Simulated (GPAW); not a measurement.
Sr3SnO:

```
Sn Sr O
1.0
     5.12000    0.00000    0.00000
     0.00000    5.12000    0.00000
     0.00000    0.00000    5.12000
Sn Sr O
1 3 1
Direct
  0.00000 0.00000 0.00000
  0.50000 0.50000 0.00000
  0.50000 0.00000 0.50000
  0.00000 0.50000 0.50000
  0.50000 0.50000 0.50000
```

```yaml
Program: GPAW 26.7.0
Task: relaxation of cell and atoms
Functional: RPBE
Dispersion: D4
Potentials_or_basis: the program's PAW data sets (release 1.2.1) made for this functional
Cutoff: 800 eV
Basis: pw
k_mesh: 5 × 5 × 5
Occupations: fermi-dirac, width 0.05 eV
Spin: no spin polarisation
```

At the start: pressure 1.6 GPa; volume 26.84 Å³/atom.

Where does the relaxation end?

Over 3 steps the energy falls by 4.8 meV/atom and the volume is 27.77 Å³/atom (+3.5 %); space group Pm-3m (No. 221, to 0.05 Å).

The path:
| step | energy change (eV) | largest force (eV/Å) | pressure (GPa) | volume (Å³) |
| --- | --- | --- | --- | --- |
| 1 | 0.0000 | 0.0000 | 1.62 | 134.22 |
| 2 | -0.0031 | 0.0000 | 1.51 | 134.53 |
| 3 | -0.0240 | 0.0000 | 0.05 | 138.86 |

Final structure:
```xyz
5
Lattice="5.1783 0.0000 0.0000 0.0000 5.1783 0.0000 0.0000 0.0000 5.1783" Properties=species:S:1:pos:R:3 pbc="T T T"
Sn    0.0000    0.0000    0.0000
Sr    2.5892    2.5892    0.0000
Sr    2.5892    0.0000    2.5892
Sr    0.0000    2.5892    2.5892
O     2.5892    2.5892    2.5892
```

Caveat: the real-space grid changes only in steps as the cell moves; pairwise dispersion overbinds metals, which lowers pressure and volume.

The RPBE+D4 cell relaxation behind this (5 atoms in its input) took 2.6 min (wall time) on one thread of Arm Neoverse V2. The host was shared with other jobs.
